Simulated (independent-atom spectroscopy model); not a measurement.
Line intensities are computed for a thin foil, without absorption or detector efficiency. Only a fixed set of main lines is modelled (Kα, Kβ; from Sc Lℓ, Lη, Lα, Lβ1-4,6,15, Lγ1-3; from Gd Mα and Mβ, which are rough), and Siegbahn partners within 80 eV are merged at their weighted mean. Lines under 0.5 % are left out. Conditions: 120 keV beam, spectrum up to 20 keV.

Task: Which composition gives this spectrum?

```csv
energy (keV),relative intensity
0.677,100.0
1.740,24.2
1.836,0.67
3.795,1.9
4.142,0.62
4.285,49.7
4.620,22.1
4.690,8.7
4.935,7.6
5.281,3.4
5.549,2.0
```

In this model the signal per atom, relative to the largest, is 0.671 for the peak at 0.677, 0.973 for the peak at 1.740, 1.00 for the peak at 4.285.

A. Cs₂Si₃F₁₂
B. Cs₂SiF₃
C. Cs₂SiF₆
D. Cs₃SiF₇

Result: C. Assignments: 0.677 F Kα1,2, 1.740 Si Kα1,2, 1.836 Si Kβ1,3, 3.795 Cs Lℓ, 4.142 Cs Lη, 4.285 Cs Lα1,2, 4.620 Cs Lβ1, 4.690 Cs Lβ3,4, 4.935 Cs Lβ2,15, 5.281 Cs Lγ1, 5.549 Cs Lγ2,3. Intensity over signal per atom gives F 100.0/0.671 ≈ 150, Si 24.2/0.973 ≈ 25, Cs 49.7/1.00 ≈ 50, in the ratio 6 : 1 : 2.
